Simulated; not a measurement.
**LuTe: one input, then a changed one**

The cell is COD entry 1538178, as deposited and not checked against the literature; nothing was relaxed. The listed cell was then made from it by scaling, straining or moving an atom.

First run: DFT, PBE, all-electron LAPW, scalar-relativistic.

Command: `dft run input.yaml --threads 1 --pin off --max-ram 2048MiB --backend cpu --events-out ev --progress --plain --runs-dir out` The run took about 44 s on 1 thread of a shared machine.

```yaml
crystal:
  lattice:
    - [-0.02235375, 2.9805, 2.9805]
    - [2.9805, -0.02235375, 2.9805]
    - [2.95814625, 2.95814625, 0.0]
  atoms:
    - { symbol: Lu, position: [0.0, 0.0, 0.0] }
    - { symbol: Te, position: [0.5, 0.5, 0.5] }
kpoints:
  mp_grid: { grid: [12, 12, 12] }
scf:
  occupations: { method: fermi_dirac, width: 0.03 }
hamiltonian:
  xc: pbe
  pseudopotentials: { kind: all_electron, lapw: { basis_error: 0.001 } }
output:
  forces: true
  stress: true
  eigenvalues: true
```

Result: converged; pressure 3.03 GPa; 10 SCF iterations.

Spin–orbit coupling is left out, though it moves levels of the heavy atoms by tenths of an eV or more.

The input is then changed:

```diff
@@ -8,5 +8,5 @@
     - { symbol: Te, position: [0.5, 0.5, 0.5] }
 kpoints:
-  mp_grid: { grid: [12, 12, 12] }
+  mp_grid: { grid: [15, 15, 15] }
 scf:
   occupations: { method: fermi_dirac, width: 0.03 }
@@ -14,7 +14,10 @@
   xc: pbe
   pseudopotentials: { kind: all_electron, lapw: { basis_error: 0.001 } }
+  dispersion: d3bjatm
 output:
   forces: true
   stress: true
   eigenvalues: true
+basis:
+  xc_grid: 1
```

Problem. What does the second run give?

Solution. It converged; pressure 0.51 GPa; 10 SCF iterations.

The results part of its log:

```
SCF 1 converged in 10 iterations: F = -581130.367140 eV  dr2 = 3.04e-8
SCF converged after 10 iterations
Free energy (F): -581130.367140 eV
Harris-Foulkes:  -581130.367140 eV  (|F-HF|=6.98e-9)
Internal energy: -581130.363253 eV  (E = F + TS)
E sigma→0 (E₀):  -581130.365196 eV
Entropy (-TS):   -0.003887 eV (-1.943 meV/atom)
Fermi energy:    17.105187 eV
--- Per-component energies (eV) ---
  E_band       = -2669.607972
  E_kinetic    = 634766.970628
  E_xc         = -13003.270924
  E_electrostatic = -1202893.183424  (all electrons and nuclei)
  E_disp       = -0.879533  (pairwise vdW)
  E_smearing   = -0.003887  (= −TS)
  E_closure    = 0.000000  (closes the sum)
  E_atoms      = -581119.791430  (free atoms, spherical and without spin; not in F)
  Σ components = -581130.367140   (vs F -581130.367140, Δ=0.00e0)
  Basis errors (estimates in eV, not in F): energy 3.5e-4 per atom: plane waves 3.0e-4 (1.6e-4 summed), levels above the bands 1.5e-90, relativity 5.6e-8, radial functions 4.5e-5, core shells 6.1e-7; eigenvalues (radial functions only) 1.6e-6; not estimated: angular momenta, meshes, grids; target (lapw.basis_error) 1.0e-3; muffin-tin radii Te 1.443 Å, Lu 1.538 Å
--- Forces (eV/Å), atoms counted from 1 ---
  atom   1  Lu     0.00000000    -0.00000000     0.00000000
  atom   2  Te     0.00000000     0.00000000     0.00000000
  max |Σ_I F_I| component: 7.89e-31 eV/Å
--- Stress (GPa, compression-positive) ---
        0.506332      -0.004312      -0.000000
       -0.004312       0.506332      -0.000000
       -0.000000      -0.000000       0.504302
  P = ⅓ Tr σ = 0.5057 GPa (5.057 kbar)
--- Band table (eV; the first three rows and the last of 512) ---
  k-point 0: bands = ["-171.1919", "-171.1919", "-171.1887", "-171.1881", "-171.1876", "-143.6484", "-93.6919", "-93.6911", "-93.6903", "-40.4320", "-21.0624", "-21.0623", "-21.0324", "-21.0316", "-21.0309", "-11.1327", "-11.1292", "-11.1252", "3.1956", "10.7219", "10.7228", "10.7238", "10.7926", "10.8133", "10.8138", "10.8142", "14.8467", "14.8948", "14.9467", "16.7646", "16.8281", "16.9025", "17.5612", "17.5628", "18.1920", "22.4751"]
  k-point 1: bands = ["-171.1919", "-171.1919", "-171.1887", "-171.1881", "-171.1876", "-143.6484", "-93.6919", "-93.6911", "-93.6903", "-40.4319", "-21.0625", "-21.0624", "-21.0323", "-21.0315", "-21.0309", "-11.1327", "-11.1314", "-11.1269", "3.2420", "10.7210", "10.7241", "10.7253", "10.7932", "10.8125", "10.8132", "10.8136", "14.4819", "14.6471", "14.7119", "16.8624", "16.9199", "17.0009", "17.8046", "17.8096", "18.5699", "22.6599"]
  k-point 2: bands = ["-171.1919", "-171.1919", "-171.1887", "-171.1881", "-171.1876", "-143.6484", "-93.6919", "-93.6911", "-93.6903", "-40.4317", "-21.0627", "-21.0626", "-21.0321", "-21.0314", "-21.0308", "-11.1416", "-11.1325", "-11.1277", "3.3776", "10.7135", "10.7306", "10.7316", "10.7951", "10.8096", "10.8102", "10.8137", "13.5954", "14.2177", "14.2781", "17.0455", "17.0814", "17.1731", "18.4293", "18.4444", "19.4669", "23.1510"]
  k-point 511: bands = ["-171.1919", "-171.1919", "-171.1887", "-171.1881", "-171.1876", "-143.6484", "-93.6919", "-93.6911", "-93.6903", "-40.4298", "-21.0618", "-21.0611", "-21.0324", "-21.0294", "-21.0280", "-11.1979", "-11.1634", "-11.1523", "4.3416", "10.7390", "10.7437", "10.7862", "10.7914", "10.7959", "10.7960", "10.8158", "11.3914", "13.1586", "13.5333", "15.1987", "17.4305", "18.7296", "20.0705", "20.0955", "21.0677", "25.2090"]
```
